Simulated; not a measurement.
PtPb: moving Pt off its site

PtPb, P6_3/mmc, a = 3.743 Å, c = 7.266 Å. The structure is a COD entry; whether it is the stable form wasn't checked. The program: PBEsol, PAW, 420 eV, Γ-centred 12×12×8 mesh on 4 atoms, Gaussian smearing 0.15 eV; no spin polarisation.

```
CELL_PARAMETERS angstrom
3.74313 0.00000 0.00000
-1.87157 3.24165 0.00000
0.00000 0.00000 7.26614
ATOMIC_POSITIONS crystal
Pt 0.33333 0.66667 0.25000
Pt 0.66667 0.33333 0.75000
Pb 0.00000 0.00000 0.00000
Pb 0.00000 0.00000 0.50000
```

Atom 1 (Pt) moves by x along the unit vector (0.000, 0.000, 1.000), with its periodic images; all else is held. y is the free energy of the cell over the start, F the force along the path summed over the moved atoms. Symmetry makes y even in x.

| x (Å) | y (meV) | F (eV/Å) |
| --- | --- | --- |
| -0.3000 | ? | ? |
| -0.1500 | 51.1 | 0.70 |
| 0.0000 | 0.0 | 0.00 |
| 0.0750 | 12.5 | -0.34 |
| 0.1125 | 28.4 | -0.51 |
| 0.1875 | 81.2 | -0.90 |
| 0.2250 | 119.1 | -1.12 |
| 0.2625 | 165.3 | -1.35 |

Problem. Fit y = c2 x² + c4 x⁴ to the energies of the other rows, give the force constant, and predict energy and force of the missing row.

Solution. Least squares on the rows shown. y = 2214.1 x² + 2693.9 x⁴. The force constant is 2 c2 = 4.43 eV/Å² (for all images moving together, not for a lone atom). The force −dy/dx at the missing row is 1.62 eV/Å (computed 1.60). At x = -0.3000 the fit asked for gives 221.1 meV. The run gave 220.6 meV, so the fit is 0.5 meV too high, a small miss on the scale of the series.

Spin–orbit coupling is left out, which can shift energies with elements as heavy as these.

Cost: 8 runs of about 4.1 core-minutes in all, on Arm Neoverse V2 (shared hosts).